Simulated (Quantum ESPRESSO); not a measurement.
The system is TaW.

```
Ta W
1.0
     1.61413   -2.30703    0.00000
     1.61413    2.30703    0.00000
     0.00000    0.00000    4.52140
Ta W
1 1
Direct
  0.08493 0.98341 0.99255
  0.41507 0.51659 0.50745
```

The cell comes from a database or a generator and needn't be the stable form of this composition.

```yaml
Program: Quantum ESPRESSO 7.5
Task: relaxation of the atoms
Functional: PBEsol
Dispersion: D3(BJ)
Potentials_or_basis: GBRV 1.5 PBEsol
Cutoff: 612 eV
Density_cutoff: 4898 eV
k_mesh: 7 × 7 × 4
Occupations: methfessel-paxton, width 0.05 eV
Spin: no spin polarisation
```

At the start: volume 16.84 Å³/atom.

Task: Where does the relaxation end?

Result: Over 11 steps the energy falls by 376.7 meV/atom; space group Cmmm (No. 65, to 0.05 Å).

The path:
| step | energy change (eV) | largest force (eV/Å) |
| --- | --- | --- |
| 1 | 0.0000 | 2.2205 |
| 2 | -0.1966 | 2.0703 |
| 3 | -0.3923 | 1.8924 |
| 4 | -0.6237 | 1.2846 |
| 5 | -0.7265 | 0.7836 |
| 6 | -0.7438 | 0.4573 |
| 7 | -0.7507 | 0.2128 |
| 8 | -0.7531 | 0.0539 |
| 9 | -0.7533 | 0.0297 |
| 10 | -0.7533 | 0.0143 |
| 11 | -0.7533 | 0.0037 |

Final structure:
```yaml
crystal:
  lattice:
    - [1.61413, -2.30703, 0.00000]
    - [1.61413, 2.30703, 0.00000]
    - [0.00000, 0.00000, 4.52140]
  atoms:
    - { symbol: Ta, position: [0.99992, 0.99999, 0.99999] }
    - { symbol: W, position: [0.50008, 0.50001, 0.50001] }
```

Caveat: the k mesh is coarse; pairwise dispersion overbinds metals, which lowers pressure and volume.

Time and hardware: the Quantum ESPRESSO run behind this (2 atoms in its input) needed 5.5 min (wall time) on one thread of AMD EPYC 7R43 (Zen 3). Command: `OMP_NUM_THREADS=1 pw.x -in pw.in > pw.out`. The host was shared, so the time is rough.
